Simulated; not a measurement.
Runs of the program on YCrO4. The structure is tetragonal, space group I4_1/amd (No. 141). Conventional cell: a = 7.112 Å, b = 7.112 Å, c = 6.251 Å, α = 90.00°, β = 90.00°, γ = 90.00°. Y (site symmetry -4m2) has 8 O at 2.32 to 2.45 Å as nearest neighbours. Cr (site symmetry -4m2) is surrounded by 4 O at 1.67 Å. O (site symmetry m) has 1 Cr at 1.67 Å as nearest neighbours.

```tsv
task	level	cell	cutoff (eV)	basis error allowed	gap on the mesh (eV)	pressure (GPa)	moment (μB)	largest force (eV/Å)
single point	PBE	as given	585	0.001 eV/atom	none	6.4	2.00	1.54
band structure	r2SCAN	as given	542	0.002 eV/atom	-	(a)	2.00	(c)
single point	PBE	atoms moved at random, drawn with an rms of 0.05 Å	617	0.001 eV/atom	none	8.8	1.99	3.52
band structure	LDA	as given	542	0.002 eV/atom	-	-3.6	1.90	(b)
band structure	PBEsol	as given	542	0.002 eV/atom	-	1.1	1.99	1.30
```

Alike in all rows: potentials or basis all-electron LAPW, scalar-relativistic; spin collinear, ferromagnetic start; k mesh 6 × 6 × 6; smearing fermi-dirac 0.05 eV.

Problem. Estimate the missing entries.

Solution. (a) 2.9; (b) 1.07; (c) 1.27.

Caveats: only a ferromagnetic start was run, and an antiferromagnetic order may lie lower in energy; semilocal functionals often make such compounds metallic where correlation or magnetic order opens a gap, which also shifts bond lengths (some runs); forces of over 1 eV/Å show positions far from the minimum, so gaps and moduli don't describe the material at rest (some runs).

A k mesh can miss the band edges, and the runs leave out spin-orbit coupling on Y.

A gap of «none» marks a metal or a gap under the smearing width.

Wall time of the runs with 12 atoms in the input: PBEsol band structure, 2.1 min; LDA band structure, 2.2 min; PBE single point (2 runs), 83 s to 14 min each; r2SCAN band structure, 11 min. They ran on 8 threads of Intel Xeon 6975P-C (Granite Rapids) or Intel Xeon Platinum 8488C (Sapphire Rapids). This isn't a like-for-like benchmark. The hosts were shared, so the times are rough. The program was a development build.
